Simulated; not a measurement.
Ga₂Os: single run

Input:

```yaml
crystal:
  lattice:
    - [0.0, 2.34665291, 4.33041625]
    - [4.08040365, 0.0, 4.33041625]
    - [4.08040365, 2.34665291, 0.0]
  atoms:
    - { symbol: Os, position: [0.0, 0.0, 0.0] }
    - { symbol: Os, position: [0.25, 0.25, 0.25] }
    - { symbol: Ga, position: [0.67, 0.33, 0.33] }
    - { symbol: Ga, position: [0.33, 0.67, 0.67] }
    - { symbol: Ga, position: [0.58, 0.92, 0.92] }
    - { symbol: Ga, position: [0.92, 0.58, 0.58] }
  symmetry: { tolerance: 0.0003 }
kpoints:
  mp_grid: { grid: [5, 5, 5], shift: [0, 0, 0] }
magnetization:
  spin_polarized: true
  spin_orbit: true
scf:
  occupations: { method: methfessel_paxton, width: 0.0848 }
  max_iter: 75
hamiltonian:
  pseudopotentials: { kind: nc }
  xc: pbe
basis:
  ecutwfc: 420
output:
  forces: true
  stress: true
  eigenvalues: true
```

Run with:

```bash
dft run input.yaml --threads 1 --pin off --max-ram 2560MiB --backend cpu --events-out ev --progress --plain --runs-dir out
```

Origin of the cell: a database entry, scaled a little.

Output:

```
Error: 2 input errors — fix all and re-run
  1. inconsistent input (magnetization.spin_orbit, magnetization.noncollinear): true requires noncollinear: true — spin–orbit coupling acts on 2-spinor wavefunctions; set both flags
  2. inconsistent input (magnetization.spin_orbit, hamiltonian.pseudopotentials.kind): true requires a fully-relativistic hamiltonian.pseudopotentials.kind (nc_fr or paw_fr), or kind: all_electron without datasets and paw, which then solves Dirac's equation on LAPW. paw_fr resolves this project's PAW files (source: dft) by j as it reads them
```

Task: Why did it fail?

Result: It holds spin-orbit coupling on scalar files: `magnetization` typed as { spin_polarized: true, spin_orbit: true }; `hamiltonian.pseudopotentials` typed as { kind: nc }. The input was rejected before any iteration.

Cost: the run behind this (6 atoms in its input) lasted 0.01 s of wall time on one thread of Arm Neoverse V1. The host was shared with other jobs. The program was a development build.
